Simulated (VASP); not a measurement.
# ScAl (Pm-3m) in VASP: further runs

The runs below take ScAl through single point, with PBEsol.

Program: VASP 6.6.1. These are calculated values, not measurements. Logs are shortened: lines on timing, memory, paths and dates and some standing lists are left out, and cuts for length are marked.

## (1) The crystal as given

Symmetry: Pm-3m, No. 221, cubic system. Conventional cell: a = 3.370 Å, b = 3.370 Å, c = 3.370 Å, α = 90.00°, β = 90.00°, γ = 90.00°. Sc (site symmetry m-3m) has 8 Al at 2.92 Å as nearest neighbours. Al (site symmetry m-3m) has 8 Sc at 2.92 Å as nearest neighbours.

The cell comes from a database or a generator and needn't be the stable form of this composition.

## (2) Single point, PBEsol

INCAR

```
SYSTEM = ScAl
PREC     = Accurate       ! precision mode
ENCUT    = 450            ! plane-wave cutoff, eV
EDIFF    = 1E-6           ! SCF threshold, eV
ISMEAR   = -1             ! smearing method
SIGMA    = 0.2            ! smearing width, eV
LREAL    = .False.        ! projectors in reciprocal space
LASPH    = .True.         ! aspherical terms in the spheres
NELM     = 100            ! most SCF steps
ALGO     = Normal         ! electronic algorithm
ISIF     = 2              ! what is computed and relaxed
LWAVE    = .False.        ! write WAVECAR
LCHARG   = .False.        ! write CHGCAR
GGA      = PS             ! functional
ADDGRID  = .False.
```

KPOINTS

```
Automatic mesh
0
Gamma
  10 10 10
  0 0 0
```

POSCAR

```
ScAl
1.0
    3.3703489700      0.0000000000      0.0000000000
    0.0000000000      3.3703489700      0.0000000000
    0.0000000000      0.0000000000      3.3703489700
Sc Al
1 1
Direct
    0.5000000000      0.5000000000      0.5000000000
    0.0000000000      0.0000000000      0.0000000000
```

Potentials or basis: VASP PAW PBE potentials, release 64 (Sc_sv, Al).

Started as:

```console
cat potpaw_PBE.64/Sc_sv/POTCAR potpaw_PBE.64/Al/POTCAR > POTCAR
mpirun -np 1 vasp_std > vasp.out
```

OUTCAR:

```text
SYSTEM = ScAl
   PREC = Accurate
   ENCUT = 450
   EDIFF = 1E-6
   ISMEAR = -1
   LREAL = .False.
   LASPH = .True.
   NELM = 100
   ISIF = 2
   GGA = PS

 Found     56 irreducible k-points:

 Following reciprocal coordinates:
            Coordinates               Weight
  0.000000  0.000000  0.000000      1.000000
  0.100000  0.000000  0.000000      6.000000
  0.200000  0.000000  0.000000      6.000000
  0.300000  0.000000  0.000000      6.000000
  0.400000  0.000000  0.000000      6.000000
  0.500000  0.000000  0.000000      3.000000
   k-points           NKPTS =     56   k-points in BZ     NKDIM =     56   number of bands    NBANDS=     11
   number of dos      NEDOS =    301   number of ions     NIONS =      2
   total plane-waves  NPLWV =  13824
   dimension x,y,z NGX =    24 NGY =   24 NGZ =   24
   dimension x,y,z NGXF=    48 NGYF=   48 NGZF=   48
   ions per type =               1   1
   NGX,Y,Z   is equivalent  to a cutoff of  11.84, 11.84, 11.84 a.u.
   NGXF,Y,Z  is equivalent  to a cutoff of  23.68, 23.68, 23.68 a.u.
 SYSTEM =  ScAl
   PREC   = accura    normal or accurate (medium, high low for compatibility)
   ISTART =      0    job   : 0-new  1-cont  2-samecut
   ICHARG =      2    charge: 1-file 2-atom 10-const
   ISPIN  =      1    spin polarized calculation?
   LNONCOLLINEAR =      F non collinear calculations
   LSORBIT =      F    spin-orbit coupling
   LASPH  =      T    aspherical Exc in radial PAW
   ENCUT  =  450.0 eV  33.07 Ry    5.75 a.u.   5.83  5.83  5.83*2*pi/ulx,y,z
   NELM   =    100;   NELMIN=  2; NELMDL= -5     # of ELM steps
   EDIFF  = 0.1E-05   stopping-criterion for ELM
   LREAL  =      F    real-space projection
   EDIFFG = 0.1E-04   stopping-criterion for IOM
   NSW    =      0    number of steps for IOM
   IBRION =     -1    ionic relax: 0-MD 1-quasi-New 2-CG
   NFREE  =      0    steps in history (QN), initial steepest desc. (CG)
   ISIF   =      2    stress and relaxation
   ISYM   =      2    0-nonsym 1-usesym 2-fastsym
   POTIM  = 0.5000    time-step for ionic-motion
   TEBEG  =    0.0;   TEEND  =   0.0 temperature during run
   PSTRESS=    0.0 pullay stress
   NELECT =      14.0000    total number of electrons
   NUPDOWN=      -1.0000    fix difference up-down
   EMIN   =  10.00;   EMAX   =-10.00  energy-range for DOS
   EFERMI =   0.00;   METHOD = LEGACY
   ISMEAR =    -1;   SIGMA  =   0.20  broadening in eV -4-tet -1-fermi 0-gaus
   EFERMI_NEDOS =   21; number of points for ismear=-14 and -15
   IALGO  =     38    algorithm
   IMIX   =      4    mixing-type and parameters
     AMIX     =   0.40;   BMIX     =  1.00
     AMIX_MAG =   1.60;   BMIX_MAG =  1.00
  volume/ion in A,a.u.               =      19.14       129.18
  Fermi-wavevector in a.u.,A,eV,Ry     =   1.170692  2.212287 18.647052  1.370520
  Thomas-Fermi vector in A             =   2.307147
   LORBIT       =      0    0 simple, 1 ext, 2 COOP (PROOUT), +10 PAW based schemes
   GGA     = PS    functional components
   LHFCALC =     F    Hartree Fock is set to
   AEXX    =    0.0000 exact exchange contribution
   IVDW    =     0    specifies the selected vdW correction
   LEPSILON=     F    determine dielectric tensor
   LRPA    =     F    only Hartree local field effects (RPA)
 non-spin polarized calculation
  energy-cutoff  :      450.00
  volume of cell :       38.28
 maximum number of plane-waves:       852
 NGX is ok and might be reduce to    24
   NGX = 11   NGY = 11   NGZ = 11

 number of electron      13.9999999 magnetization

 Free energy of the ion-electron system (eV)
  ---------------------------------------------------
  ext. energy  EPLUGINS =         0.00000000
  ---------------------------------------------------
  free energy    TOTEN  =       -11.68537667 eV

  energy without entropy =      -11.53121950  energy(sigma->0) =      -11.60829808

 E-fermi :   5.9306     XC(G=0): -10.4066

 val. band max:        5.8653925491   @ k =   0.3000   0.0000   0.0000
 cond. band min:       5.9448761017   @ k =   0.5000   0.5000   0.2000
 fundamental gap:      0.0794835526
 Fermi energy:         5.9306358204

 k-point     1 :       0.0000    0.0000    0.0000
  band No.  band energies     occupation
      1     -43.2300      2.00000
      2     -21.9073      2.00000
      3     -21.9073      2.00000
      4     -21.9073      2.00000
      5      -2.4907      2.00000
      6       5.3059      1.91572
      7       5.3059      1.91572
      8       8.6974      0.00000
      9       8.6974      0.00000
     10       8.6974      0.00000
     11       9.7046      0.00000

 k-point     2 :       0.1000    0.0000    0.0000
  band No.  band energies     occupation
      1     -43.2286      2.00000
      2     -21.9250      2.00000
      3     -21.9058      2.00000
      4     -21.9058      2.00000
      5      -2.3475      2.00000
      6       5.1559      1.95928
      7       5.3784      1.88109
      8       8.2664      0.00002
      9       8.2664      0.00002
     10       8.7186      0.00000
     11       9.3287      0.00000

 k-point     3 :       0.2000    0.0000    0.0000
  band No.  band energies     occupation
      1     -43.2249      2.00000
      2     -21.9711      2.00000
      3     -21.9017      2.00000
      4     -21.9017      2.00000
      5      -1.9265      2.00000
      6       4.5552      1.99794
      7       5.5814      1.70298
      8       7.6608      0.00035
      9       7.6608      0.00035
     10       8.7750      0.00000
     11       8.9503      0.00000

 k-point     4 :       0.3000    0.0000    0.0000
  band No.  band energies     occupation
      1     -43.2203      2.00000
      2     -22.0275      2.00000
      3     -21.8966      2.00000
      4     -21.8966      2.00000
      5      -1.2536      2.00000
      6       3.4763      1.99999
      7       5.8654      1.16168
      8       7.1736      0.00399
      9       7.1736      0.00399
     10       8.8464      0.00000
     11       9.1254      0.00000

 k-point     5 :       0.4000    0.0000    0.0000
  band No.  band energies     occupation
      1     -43.2165      2.00000
      2     -22.0727      2.00000
      3     -21.8925      2.00000
      4     -21.8925      2.00000
      5      -0.3854      2.00000
      6       2.2406      2.00000
      7       6.1323      0.53467
      8       6.8641      0.01862
      9       6.8641      0.01862
     10       8.9057      0.00000
     11       9.5685      0.00000

 k-point     6 :       0.5000    0.0000    0.0000
  band No.  band energies     occupation
      1     -43.2151      2.00000
      2     -22.0898      2.00000
      3     -21.8909      2.00000
      4     -21.8909      2.00000
      5       0.3041      2.00000
      6       1.4117      2.00000
      7       6.2461      0.34232
      8       6.7581      0.03142
      9       6.7581      0.03142
     10       8.9287      0.00000
     11       9.8012      0.00000

 [... further k-points ...]

------------------------ aborting loop because EDIFF is reached ----------------------------------------

  FORCE on cell =-STRESS in cart. coord.  units (eV):
  Direction    XX          YY          ZZ          XY          YZ          ZX
  --------------------------------------------------------------------------------------
  -------------------------------------------------------------------------------------
  Total       -0.2852852     -0.2852852     -0.2852852     -0.0000000      0.0000000     -0.0000000
  in kB      -11.9389265    -11.9389265    -11.9389265     -0.0000000      0.0000000     -0.0000000
  external PRESSURE =     -11.9389265 kB  Pullay stress =       0.0000000 kB

 VOLUME and BASIS-vectors are now :
 -----------------------------------------------------------------------------
  energy-cutoff  :      450.00
  volume of cell :       38.28
      direct lattice vectors                 reciprocal lattice vectors
     3.370348970  0.000000000  0.000000000     0.296705181  0.000000000  0.000000000
     0.000000000  3.370348970  0.000000000     0.000000000  0.296705181  0.000000000
     0.000000000  0.000000000  3.370348970     0.000000000  0.000000000  0.296705181

 POSITION                                       TOTAL-FORCE (eV/Angst)
 -----------------------------------------------------------------------------------
      1.68517      1.68517      1.68517         0.000000      0.000000      0.000000
      0.00000      0.00000      0.00000         0.000000      0.000000      0.000000
 -----------------------------------------------------------------------------------
    total drift:                                0.000000     -0.000000     -0.000000

  FREE ENERGIE OF THE ION-ELECTRON SYSTEM (eV)
  ---------------------------------------------------
  free  energy   TOTEN  =       -11.6853766698 eV

  energy  without entropy=      -11.5312194998  energy(sigma->0) =      -11.60829808
```

It took 7.2 s on 1 thread of Intel Xeon Platinum 8488C (Sapphire Rapids), shared host; peak memory 0.15 GiB.

The run converged, but some of its settings lie outside the range that counts as converged, so its numbers aren't taken as properties of the crystal.

What came out:

```
Free energy            : -11.6854 eV
Pressure               : -1.2 GPa
Band gap on the k mesh : none (metal or under the smearing width)
```

Caveat: the PAW data sets were made with another functional, which shifts forces and pressure a little.

## (3) Single point, PBEsol

Changes to INCAR since step 2:

```diff
@@ -4,3 +4,3 @@
 EDIFF    = 1E-6           ! SCF threshold, eV
-ISMEAR   = -1             ! smearing method
+ISMEAR   = 1              ! smearing method
 SIGMA    = 0.2            ! smearing width, eV
```

KPOINTS

```
Automatic mesh
0
Gamma
  11 11 11
  0 0 0
```

POSCAR is that of step 2.

Potentials or basis: VASP PAW PBE potentials, release 64 (Sc_sv, Al).

Started as:

```console
cat potpaw_PBE.64/Sc_sv/POTCAR potpaw_PBE.64/Al/POTCAR > POTCAR
mpirun -np 1 vasp_std > vasp.out
```

OUTCAR:

```text
SYSTEM = ScAl
   PREC = Accurate
   ENCUT = 450
   EDIFF = 1E-6
   ISMEAR = 1
   LREAL = .False.
   LASPH = .True.
   NELM = 100
   ISIF = 2
   GGA = PS

 Found     56 irreducible k-points:

 Following reciprocal coordinates:
            Coordinates               Weight
  0.000000  0.000000  0.000000      1.000000
  0.090909  0.000000  0.000000      6.000000
  0.181818  0.000000  0.000000      6.000000
  0.272727  0.000000  0.000000      6.000000
  0.363636  0.000000  0.000000      6.000000
  0.454545  0.000000  0.000000      6.000000
   k-points           NKPTS =     56   k-points in BZ     NKDIM =     56   number of bands    NBANDS=     11
[... 164 lines left out ...]
  --------------------------------------------------------------------------------------
  -------------------------------------------------------------------------------------
  Total       -0.3841702     -0.3841702     -0.3841702      0.0000000      0.0000000     -0.0000000
  in kB      -16.0771712    -16.0771712    -16.0771712      0.0000000      0.0000000     -0.0000000
  external PRESSURE =     -16.0771712 kB  Pullay stress =       0.0000000 kB

 VOLUME and BASIS-vectors are now :
 -----------------------------------------------------------------------------
  energy-cutoff  :      450.00
  volume of cell :       38.28
      direct lattice vectors                 reciprocal lattice vectors
     3.370348970  0.000000000  0.000000000     0.296705181  0.000000000  0.000000000
     0.000000000  3.370348970  0.000000000     0.000000000  0.296705181  0.000000000
     0.000000000  0.000000000  3.370348970     0.000000000  0.000000000  0.296705181

 POSITION                                       TOTAL-FORCE (eV/Angst)
 -----------------------------------------------------------------------------------
      1.68517      1.68517      1.68517         0.000000      0.000000      0.000000
      0.00000      0.00000      0.00000         0.000000      0.000000      0.000000
 -----------------------------------------------------------------------------------
    total drift:                                0.000000     -0.000000     -0.000000

  FREE ENERGIE OF THE ION-ELECTRON SYSTEM (eV)
  ---------------------------------------------------
  free  energy   TOTEN  =       -11.6174669439 eV

  energy  without entropy=      -11.6163683133  energy(sigma->0) =      -11.61710073
```

Wall time 7.7 s (1 thread of Intel Xeon Platinum 8488C (Sapphire Rapids), shared host); peak memory 0.15 GiB.

The run converged, but some of its settings lie outside the range that counts as converged, so its numbers aren't taken as properties of the crystal.

Results:

- Free energy: -11.6175 eV
- Pressure: -1.6 GPa
- Band gap on the k mesh: none (metal or under the smearing width)

Caveat: the PAW data sets were made with another functional, which shifts forces and pressure a little.

## (4) The reference run

An earlier run on the cell as given: functional PBE; potentials or basis VASP PAW PBE potentials, release 64 (Sc_sv, Al); cutoff 520 eV; k mesh 8 × 8 × 8; occupations fermi-dirac, width 0.05 eV; no spin polarisation.

* Pressure: 0.7 GPa
* Band gap on the k mesh: none (metal or under the smearing width)
